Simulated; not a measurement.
Band structure of NaIn

```xyz
4
Lattice="0.0000 3.6580 3.6580 3.6580 0.0000 3.6580 3.6580 3.6580 0.0000" Properties=species:S:1:pos:R:3 pbc="T T T"
Na    0.0000    0.0000    0.0000
Na    1.8290    1.8290    1.8290
In    3.6580    3.6580    3.6580
In    5.4869    5.4869    5.4869
```

Atoms are numbered in the order listed.

Structure from Materials Project entry mp-20628 (possibly hypothetical), not relaxed further.

No spin–orbit coupling, which matters for the heavy atoms here.

Level of theory: DFT, r2SCAN, all-electron LAPW, scalar-relativistic.

Settings: a Γ-centred 9×9×9 k mesh, Fermi–Dirac smearing of 0.05 eV, basis error target 1 meV/atom, no spin polarisation.

Points in fractions of the reciprocal vectors of this cell: Γ (0, 0, 0), X (0.5, 0, 0.5), U (0.625, 0.25, 0.625), K (0.375, 0.375, 0.75), L (0.5, 0.5, 0.5), W (0.5, 0.25, 0.75). The path joins them by straight lines in the order Γ–X–U–K–Γ–L–W–X; legs that retrace an earlier one aren't tabulated. Energies are in eV from the Fermi level.

(1) List the levels at K between -20 and 3.5 eV.

(2) List the levels at L between -20 and 3.5 eV.

(3) List the levels at Γ between -20 and 3.5 eV.

(4) What is the band gap?

Results:

(1) -15.44, -15.42, -15.33, -15.27, -15.24, -15.22, -15.22, -15.16, -15.06, -15.05, -6.28, -5.59, -3.05, -1.71, 0.28, 2.32.

(2) -15.41 (×2), -15.37, -15.31 (×2), -15.15 (×2), -15.15, -15.08 (×2), -7.16, -5.23, -0.75 (×2), -0.31, 2.02 (×2).

(3) -15.38 (×3), -15.35 (×2), -15.13 (×3), -15.10 (×2), -8.65, -0.44, 0.45 (×3), 1.36 (×3).

(4) none: bands cross the Fermi level, a metal.

Timing: the run behind this (4 atoms in its input) took 66 s of wall time on one thread of Arm Neoverse V1. Launch command: `dft run input.yaml --threads 1 --pin off --max-ram 4096MiB --backend cpu --events-out ev --progress --plain --runs-dir out`. The host was shared, and the program was a development build.
